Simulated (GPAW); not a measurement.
Crystal: SnS.

```
Sn S
1.0
     0.00000    3.26514    3.26514
     3.26514    0.00000    3.26514
     3.26514    3.26514    0.00000
Sn S
1 1
Direct
  0.00000 0.00000 0.00000
  0.25000 0.25000 0.25000
```

Measurements of this composition are mostly on another form, of space group No. 62.

Base run:

* Program: GPAW 26.7.0
* Functional: AM05
* Potentials or basis: PAW data sets generated in the run's folder for this functional
* Cutoff: 450 eV
* Basis: pw
* k mesh: 6 × 6 × 6
* Occupations: fermi-dirac, width 0.001 eV
* Spin: no spin polarisation

Its results: band gap on the k mesh 0.33 eV, indirect (least direct gap 0.75 eV); electronic dielectric tensor (diagonal) 9.04.

**Question.** The run is repeated on the same cell with these changes: functional from AM05 to PBEsol. What comes out?

**Answer.** Band gap on the k mesh 0.23 eV, indirect (least direct gap 0.67 eV); electronic dielectric tensor (diagonal) 9.79.

Caveats: the gap is small at this level, which inflates the dielectric constant; the long-wavelength limit can be off by a per cent or two; spin-orbit coupling is left out, which moves the levels of the heavy elements.

A k mesh can miss the band edges.

Cost: of two timed runs behind this (inputs of 2 atoms), the shorter needed 3.3 min of wall time and the longer 3.4 min, on one thread of Arm Neoverse V2. The hosts were shared with other jobs.
